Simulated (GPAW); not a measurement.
The system is C.

```
C
1.0
     2.12732   -1.22828    0.00000
     2.12732    1.22828    0.00000
    -1.37907    0.00000    3.50283
C
2
Direct
  0.16664 0.16664 0.99991
  0.83336 0.83336 0.00009
```

This is a stacking variant of graphite.

* Program: GPAW 26.7.0
* Task: relaxation of cell and atoms
* Functional: PBEsol
* Dispersion: D3
* Potentials or basis: PAW data sets generated in the run's folder for this functional
* Cutoff: 800 eV
* Basis: pw
* k mesh: 9 × 9 × 6
* Occupations: fermi-dirac, width 0.05 eV
* Spin: no spin polarisation

At the start: pressure 0.1 GPa; volume 9.15 Å³/atom.

Q: How do energy, volume and symmetry change on relaxing?

A: Over 8 steps the energy falls by 4.0 meV/atom and the volume is 8.43 Å³/atom (-7.9 %); space group R-3m (No. 166, to 0.05 Å).

The path:
```
step  energy change (eV)  largest force (eV/Å)  pressure (GPa)  volume (Å³)
   1              0.0000                0.0161            0.11        18.31
   2             -0.0004                0.0086           -0.32        18.31
   3             -0.0014                0.0198           -1.91        18.28
   4             -0.0020                0.0344           -2.60        18.21
   5             -0.0041                0.0655           -4.17        17.82
   6             -0.0056                0.0844           -4.35        17.30
   7             -0.0071                0.0525           -2.51        16.94
   8             -0.0080                0.0181           -0.05        16.86
```

Final structure:
```
C
1.0
     2.12965   -1.22925   -0.00364
     2.12965    1.22925   -0.00364
    -1.38667    0.00000    3.22262
C
2
Cartesian
  -0.6769 0.0000 3.2196
  3.5496 0.0000 -0.0043
```

Caveat: the real-space grid changes only in steps as the cell moves.

The PBEsol+D3 cell relaxation behind this (2 atoms in its input) took 3.3 min of wall time on one thread of Arm Neoverse V1. The host was shared with other jobs, which can slow a run.
